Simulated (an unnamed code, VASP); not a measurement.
Pd, level by level in two programs

```
Pd
1.0
    -1.55103    1.55103    1.55103
     1.55103   -1.55103    1.55103
     1.55103    1.55103   -1.55103
Pd
1
Direct
  0.00000 0.00000 0.00000
```

This isn't the form of Pd at room conditions, which is fcc.

Single points on this cell with VASP 6.6.1 and the unnamed code. Each row is one pair of runs. Alike in all rows: spin: off; k mesh: 12 × 12 × 12; smearing: fermi-dirac, width 0.05 eV.

| level | VASP's potentials, cutoff | unnamed code's potentials, cutoff | gap on the k mesh at the Fermi level (eV), VASP | gap on the k mesh at the Fermi level (eV), the unnamed code | pressure (GPa), VASP | pressure (GPa), the unnamed code |
| --- | --- | --- | --- | --- | --- | --- |
| LDA | VASP PAW LDA potentials, release 64 (Pd), 520 eV | unnamed-code PAW, 420 eV | none | none | -8.9 | -9.1 |
| PBEsol | VASP PAW PBE potentials, release 64 (Pd), 520 eV | unnamed-code PAW, 420 eV | none | none | -3.8 | -3.4 |
| r2SCAN | VASP PAW PBE potentials, release 64 (Pd), 520 eV | unnamed-code PAW, 500 eV | none | ? | 1.9 | ? |

Question: Fill in what the unnamed code gave in row 3.

Answer: gap on the k mesh at the Fermi level (eV): none; pressure (GPa): 1.2.

A gap of «none» marks a metal or a gap that the smearing closes.

Caveats: the PAW data sets were made with another functional, which shifts forces and pressure a little (VASP); the PAW data sets come from PBE, with cores solved anew for the run's functional, which leaves a small shift of forces and pressure (unnamed code); the pressure holds a Pulay correction of +0.3 GPa for the finite cutoff (unnamed code).

Wall times: LDA single point in the unnamed code, 3 s on 2 threads; PBEsol single point in the unnamed code, 4.1 s on 2 threads. Between them, the runs used 1 to 2 threads of Intel Xeon 6975P-C (Granite Rapids) or Intel Xeon at 2.5 GHz (Skylake/Cascade Lake). Each time covers all that its run computed. The hosts were shared with other jobs. The unnamed code was a development build.
